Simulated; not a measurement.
# SiO2 (P3_221): further runs, part 2 of 2

**4. Relaxation of cell and atoms, r2SCAN**

input.yaml reads:

```yaml
crystal:
  lattice:
    - [4.9165578074, 0.0, 0.0]
    - [-2.4582789037, 4.2578639604, 0.0]
    - [0.0, 0.0, 5.4316252501]
  atoms:
    - { symbol: Si, position: [0.46879823, 0.0, 0.6666666667] }
    - { symbol: Si, position: [0.53120177, 0.53120177, 0.0] }
    - { symbol: Si, position: [0.0, 0.46879823, 0.3333333333] }
    - { symbol: O, position: [0.73143979, 0.14453836, 0.4521804] }
    - { symbol: O, position: [0.85546164, 0.58690143, 0.1188470667] }
    - { symbol: O, position: [0.41309857, 0.26856021, 0.7855137333] }
    - { symbol: O, position: [0.26856021, 0.41309857, 0.2144862667] }
    - { symbol: O, position: [0.58690143, 0.85546164, 0.8811529333] }
    - { symbol: O, position: [0.14453836, 0.73143979, 0.5478196] }
hamiltonian:
  xc: r2scan
  pseudopotentials: { kind: paw }
kpoints:
  mp_grid: { grid: [6, 6, 5] }
scf:
  occupations: { method: fermi_dirac, width: 0.05 }
output:
  forces: true
  stress: true
  eigenvalues: true
relax:
  f_tol: 0.01
  max_steps: 40
  cell: { stress_tol: 0.05 }
```

Potentials or basis: built-in PAW.

On the command line:

```
> dft run input.yaml --threads 4 --pin off --max-ram 11264MiB --backend cpu --events-out ev --progress --plain --runs-dir out
```

Standard output:

```text
Warning: RAYON_NUM_THREADS=4 ignored (pool sized by the plan → 4); use --threads N
Engine: dft, aarch64-unknown-linux-gnu
Pseudopotentials: kind: paw
Pseudopotential: Si, paw, valence charge 4, recommended cutoff 500 eV (meta_gga), Si.paw
Pseudopotential: O, paw, valence charge 6, recommended cutoff 500 eV (meta_gga), O.paw
Functional definition: r2SCAN
  parameter k0 = 0.174
  parameter k1 = 0.065
  parameter a1 = 4.9479
  exchange = r2scan_x(k0 = k0, k1 = k1, a1 = a1)
  correlation = r2scan_c
Crystal: 9 atoms, lattice volume = 113.706 Å³
Basis set: ecut = 500 eV, 2869 PW (Γ), exchange–correlation on 144×144×160 points (64 copies of the dense FFT grid, shifted against one another)
Bands: 33, of which v1, the nominal top of the filled ones, is band 24 counted from 1 (23 counted from 0)
Symmetry: 6 space group operations
Space group: P3221 (ITA 154), of the structure as read, at distance tolerance 4.8e-5 Å
k-points: 27 of 180 (time reversal used)
Non-local potential: Si, projectors of the file, l = 0: 2, l = 1: 2, l = 2: 2
Non-local potential: O, projectors of the file, l = 0: 2, l = 1: 2, l = 2: 1
PAW form: soft (Blöchl's): semilocal exchange-correlation on the pseudo side does not see the compensation charge
PAW frozen core: Si, regenerated for the run's functional (the file was generated under x = pbe(κ = 0.804, μ = 0.2195149727645171), c = pbe(β = 0.06672455060314922))
PAW frozen core: O, regenerated for the run's functional (the file was generated under x = pbe(κ = 0.804, μ = 0.2195149727645171), c = pbe(β = 0.06672455060314922))
PAW one-centre angular grid: Si, 302 points (default); XC on 160 Gauss nodes
PAW one-centre angular grid: O, 302 points (default); XC on 160 Gauss nodes
Initial density: superposition of atomic densities (neutral atoms: chi_scale 0, normalization atom), corrected by the library's trained network
Initial wavefunctions: pseudopotential atomic-orbital guess
Functional: x = r2scan, c = r2scan; τ floored in thin density (d = 2e-4 eV/Å³)
SCF iter   1: F=—  HF=-5340.039369 eV  |F-HF|=—  |Δ(HF+E_count)|=         —  Δρ=6.94e-3  dr2=5.53e-2  dr2_τ=7.87e-1  ethr=1.77e-3  ⟨swp⟩=7.0  Hψ=4897  notcnv=0  defer=25
preconditioner: auto → Resta (q_TF=auto, 2.363 Å⁻¹)  ε∞=2.8  [insulator: Δε(μ)=6.629 eV  Ē_g=18.194 eV  σ=0.050 eV  W_gap=1.00  n_scr=22 (ndim 8)  ℏωp=24.1 eV  f_vac=0.112  D(μ)=0.00/eV (n_scr^D=0)  ε∞_Penn≈2.8]
SCF iter   2: F=—  HF=-5340.292457 eV  |F-HF|=—  |Δ(HF+E_count)|=   2.53e-1  Δρ=4.69e-3  dr2=1.79e-2  dr2_τ=1.19e-3  ethr=1.15e-4  ⟨swp⟩=3.0  Hψ=2095  notcnv=0  defer=66
SCF iter   3: F=—  HF=-5340.289541 eV  |F-HF|=—  |Δ(HF+E_count)|=   2.92e-3  Δρ=5.61e-4  dr2=1.91e-4  dr2_τ=1.52e-4  ethr=3.72e-5  ⟨swp⟩=2.0  Hψ=1488  notcnv=0  defer=66
SCF iter   4: F=—  HF=-5340.289627 eV  |F-HF|=—  |Δ(HF+E_count)|=   8.53e-5  Δρ=2.21e-4  dr2=2.80e-5  dr2_τ=2.36e-6  ethr=3.98e-7  ⟨swp⟩=2.0  Hψ=1473  notcnv=0  defer=66
SCF iter   5: F=—  HF=-5340.289632 eV  |F-HF|=—  |Δ(HF+E_count)|=   4.80e-6  Δρ=8.69e-5  dr2=8.12e-6  dr2_τ=4.45e-7  ethr=5.84e-8  ⟨swp⟩=2.0  Hψ=1452  notcnv=0  defer=66
SCF iter   6: F=—  HF=-5340.289632 eV  |F-HF|=—  |Δ(HF+E_count)|=   6.10e-7  Δρ=4.69e-5  dr2=2.44e-6  dr2_τ=3.96e-8  ethr=1.69e-8  ⟨swp⟩=2.0  Hψ=1287  notcnv=0  defer=66
SCF iter   7: F=-5340.289632 eV  HF=-5340.289632 eV  |F-HF|=1.08e-8  |Δ(HF+E_count)|=   7.58e-8  Δρ=7.99e-6  dr2=6.72e-8  dr2_τ=1.91e-9  ethr=2.08e-10  ⟨swp⟩=10.9  Hψ=4985  notcnv=0
[... 31 lines left out ...]
SCF iter   4: F=-5340.290121 eV  HF=-5340.290121 eV  |F-HF|=8.00e-11  |Δ(HF+E_count)|=  7.41e-10  Δρ=3.11e-7  dr2=6.79e-11  dr2_τ=1.52e-11  ethr=1.00e-12  ⟨swp⟩=5.9  Hψ=4137  notcnv=0
SCF 4 converged in 4 iterations: F = -5340.290121 eV  dr2 = 6.79e-11
relax step   4: F+E_penalty+E_count = -5340.29012076 eV  Δ(F+E_penalty+E_count) = +1.340e-7 eV  max|allowed force component| = 4.722e-3 eV/Å  Δτ_max = 0.0000 Å  P = +0.005 GPa  Ω = 113.744 Å³  stress off target by 2.72e-2 GPa  SCF on the basis re-selected at this cell (its energy is not comparable with the rows above)  (4 SCF iters)
basis re-selected at this cell: Δ(F+E_penalty+E_count) = +1.340e-7 eV, ΔP = +0.000 GPa vs the last step (what re-selecting the basis moved, of the pressure what is left beyond the Pulay correction that the steps carried, after the strain that the cell walked since its last selection, with what the two solves' SCF thresholds leave and, on support functions, any second-order correction that the steps lacked; it is no measure of the basis error at this ecutwfc). This SCF's stress stands 2.72e-2 GPa from its target on what of the cell is left free (relax.cell.stress_tol is 5.00e-2 GPa) and its largest allowed force component is 4.72e-3 eV/Å (relax.f_tol is 1.00e-2 eV/Å): within both
SCF converged after 4 iterations
Free energy (F): -5340.290121 eV
Harris-Foulkes:  -5340.290121 eV  (|F-HF|=8.00e-11)
Internal energy: -5340.290121 eV  (E = F + TS)
E sigma→0 (E₀):  -5340.290121 eV
Fermi energy:    5.409479 eV
--- Per-component energies (eV) ---
  E_band       = -242.623885
  E_kinetic    = 1215.428850
  E_local      = -2958.160679  (includes V_loc(G=0)·N_el)
  E_nonlocal   = 353.930646
  E_hartree    = 1064.746543
  E_xc         = -600.429936
  E_vxc        = -794.679653  (∫ρ·V_xc dr)
  E_paw        = -2525.597244  (= ΣΔE_a)
  E_vpaw       = -238.542441  (= ΣTr[D̂ρ^β])
  E_aug_tail   = 0.006426  (compensation charges beyond the density's cutoff)
  E_vtau       = 49.899649  (kinetic-family band-sum trace: ∫τ·v_τ [+ j·A + Jᵃ·Aᵃ] dr)
  E_ewald      = -1889.793781
  E_core_change = -0.420944  (= ΣΔE_core)
  E_smearing   = -0.000000  (= −TS)
  E_closure    = -0.000000  (closes the sum)
  Σ components = -5340.290121   (vs F -5340.290121, Δ=0.00e0)
--- Forces (eV/Å), atoms counted from 1 ---
  atom   1  Si     0.00262799     0.00000000    -0.00000000
  atom   2  Si    -0.00131400    -0.00227591     0.00000000
  atom   3  Si    -0.00131400     0.00227591    -0.00000000
  atom   4  O     -0.00172704    -0.00088597    -0.00472183
  atom   5  O      0.00163079    -0.00105267    -0.00472183
  atom   6  O      0.00009625     0.00193864    -0.00472183
  atom   7  O      0.00163079     0.00105267     0.00472183
  atom   8  O     -0.00172704     0.00088597     0.00472183
  atom   9  O      0.00009625    -0.00193864     0.00472183
  max |Σ_I F_I| component: 3.95e-17 eV/Å
--- Stress (GPa, compression-positive) ---
       -0.006049       0.000000       0.000000
        0.000000      -0.006049      -0.000000
       -0.000000      -0.000000       0.027190
  P = ⅓ Tr σ = 0.0050 GPa (0.050 kbar)
--- Band table (eV; the first three rows and the last of 27) ---
  k-point 0: bands = ["-18.3379", "-16.8353", "-16.8353", "-16.2128", "-16.1881", "-16.1881", "-6.2608", "-6.2608", "-3.4371", "-3.4093", "-3.2338", "-3.2338", "-0.9370", "-0.9370", "-0.7109", "-0.4404", "0.5382", "0.5382", "0.5645", "1.0082", "1.0082", "1.3238", "1.7214", "1.7214", "8.6225", "12.1137", "12.1137", "12.6257", "12.6257", "13.9552", "14.5962", "15.2300", "15.6327"]
  k-point 1: bands = ["-18.2600", "-17.2686", "-16.4699", "-16.2124", "-16.1998", "-16.1752", "-6.9225", "-5.4390", "-3.5959", "-3.4799", "-3.4461", "-2.9244", "-1.0212", "-0.7471", "-0.6543", "-0.3107", "0.3540", "0.4577", "0.5371", "0.6311", "0.9912", "1.4253", "1.7588", "1.9065", "9.0229", "12.0365", "12.0632", "12.1461", "13.0107", "13.9242", "14.1811", "15.2501", "15.3266"]
  k-point 2: bands = ["-18.0352", "-17.6897", "-16.2573", "-16.2109", "-16.2073", "-16.1664", "-7.2926", "-4.6221", "-3.9765", "-3.6011", "-3.5734", "-2.6808", "-0.8644", "-0.6456", "-0.6005", "-0.1019", "0.1083", "0.1698", "0.3079", "0.5117", "0.8324", "1.6732", "1.8989", "1.9142", "10.0252", "11.2130", "11.8252", "12.3366", "13.0783", "13.4523", "14.4001", "14.7923", "14.8296"]
  k-point 26: bands = ["-17.7532", "-17.2425", "-17.0314", "-16.2948", "-16.2538", "-16.2268", "-5.9565", "-5.4669", "-4.5765", "-3.2514", "-3.0036", "-2.9820", "-1.2596", "-0.8236", "-0.7945", "0.0264", "0.0608", "0.0786", "0.9453", "0.9511", "1.1181", "1.3487", "1.3946", "1.5891", "11.9106", "12.2892", "12.5963", "12.9900", "12.9914", "13.0007", "13.9083", "14.0362", "14.5577"]
--- Relaxed structure (3 steps of the walk, 3 accepted, 1 SCFs on fresh bases) ---
  F+E_penalty+E_count = -5340.29012076 eV   max|allowed force component| = 4.722e-3 eV/Å   (the final SCF, on the basis selected at the relaxed cell)
  cell:  # Å, volume = 113.7438 Å³
    - [4.923674412097821, 2.6060303072254236e-34, -4.033451940402463e-19]
    - [-2.4618372060489104, 4.264027120840123, 2.0167259702012314e-19]
    - [-4.456003623416577e-19, 5.758085462930384e-34, 5.417742680221888]
  atoms:
    - { symbol: Si, position: [0.46926145540470865, -1.4146401713931926e-21, 0.6666666666666666] }
    - { symbol: Si, position: [0.5307385445952912, 0.5307385445952912, -6.645657971024444e-21] }
    - { symbol: Si, position: [3.016719662635052e-20, 0.46926145540470865, 0.3333333333333333] }
    - { symbol: O, position: [0.7316374016836054, 0.14483511755910095, 0.45177286220356916] }
    - { symbol: O, position: [0.855164882440899, 0.5868022841245043, 0.11843952887023584] }
    - { symbol: O, position: [0.4131977158754956, 0.26836259831639464, 0.7851061955369025] }
    - { symbol: O, position: [0.2683625983163946, 0.4131977158754955, 0.21489380446309742] }
    - { symbol: O, position: [0.5868022841245044, 0.855164882440899, 0.881560471129764] }
    - { symbol: O, position: [0.14483511755910095, 0.7316374016836054, 0.5482271377964307] }
```

It took 25 s on 4 threads of Arm Neoverse V1, shared host; peak memory 0.6 GiB.

Results:

| Quantity | Value |
| --- | --- |
| Free energy | -5340.2901 eV |
| Relaxed volume | 12.64 Å³/atom |
| Relaxed cell | a = 4.924 Å, b = 4.924 Å, c = 5.418 Å, α = 90.00°, β = 90.00°, γ = 120.00° |
| Space group after relaxing (to 0.05 Å) | P3_221 (No. 154) |
| Energy gained by relaxing | 0.1 meV/atom |
| Ionic steps | 4 |
| Pressure after relaxing | 0.0 GPa |
| Largest force after relaxing | 0.005 eV/Å |
| Band gap on the k mesh | 6.59 eV, indirect (least direct gap 6.90 eV) |

Forces on the atoms (eV/Å):
```
Si   0.003  0.000  0.000
Si  -0.001 -0.002  0.000
Si  -0.001  0.002  0.000
O   -0.002 -0.001 -0.005
O    0.002 -0.001 -0.005
O    0.000  0.002 -0.005
O    0.002  0.001  0.005
O   -0.002  0.001  0.005
O    0.000 -0.002  0.005
```

Step by step:
| step | energy change (eV) | largest force (eV/Å) | volume (Å³) |
| --- | --- | --- | --- |
| 1 | 0.0000 | 0.0340 | 113.71 |
| 2 | -0.0002 | 0.0286 | 113.73 |
| 3 | -0.0005 | 0.0051 | 113.74 |
| 4 | -0.0005 | 0.0051 | 113.74 |

Final structure:
```
CELL_PARAMETERS angstrom
4.92367 0.00000 0.00000
-2.46184 4.26403 0.00000
0.00000 0.00000 5.41774
ATOMIC_POSITIONS crystal
Si 0.46926 0.00000 0.66667
Si 0.53074 0.53074 0.00000
Si 0.00000 0.46926 0.33333
O 0.73164 0.14484 0.45177
O 0.85516 0.58680 0.11844
O 0.41320 0.26836 0.78511
O 0.26836 0.41320 0.21489
O 0.58680 0.85516 0.88156
O 0.14484 0.73164 0.54823
```

Caveat: odd divisions of the mesh miss points on the zone boundary, where band edges often lie, so the gap on the mesh can be too wide; the plane-wave basis is chosen anew once the cell has moved, so the energies of steps on either side of that aren't comparable; the PAW data sets come from PBE, with cores solved anew for the run's functional, which leaves a small shift of forces and pressure. r2SCAN opens gaps a little over a GGA but as a rule still falls short of measured ones.

**5. Summary**

| level | cutoff (eV) | gap on the mesh (eV) | pressure (GPa) | relaxed volume (Å³/atom) |
| --- | --- | --- | --- | --- |
| revPBE | 420 | 5.73 | 0.0 | 13.88 |
| BLYP | 420 | 5.60 | 0.0 | 13.88 |
| r2SCAN | 500 | 6.59 | 0.0 | 12.64 |

Alike in all rows: task relaxation of cell and atoms; potentials or basis built-in PAW; no spin polarisation; cell relaxed; k mesh 6 × 6 × 5; smearing fermi-dirac 0.05 eV.

Caveats: odd divisions of the mesh miss points on the zone boundary, where band edges often lie, so the gap on the mesh can be too wide; the plane-wave basis is chosen anew once the cell has moved, so the energies of steps on either side of that aren't comparable; the PAW data sets come from PBE, with cores solved anew for the run's functional, which leaves a small shift of forces and pressure.

Absolute energies hang on the potentials; compare differences alone.
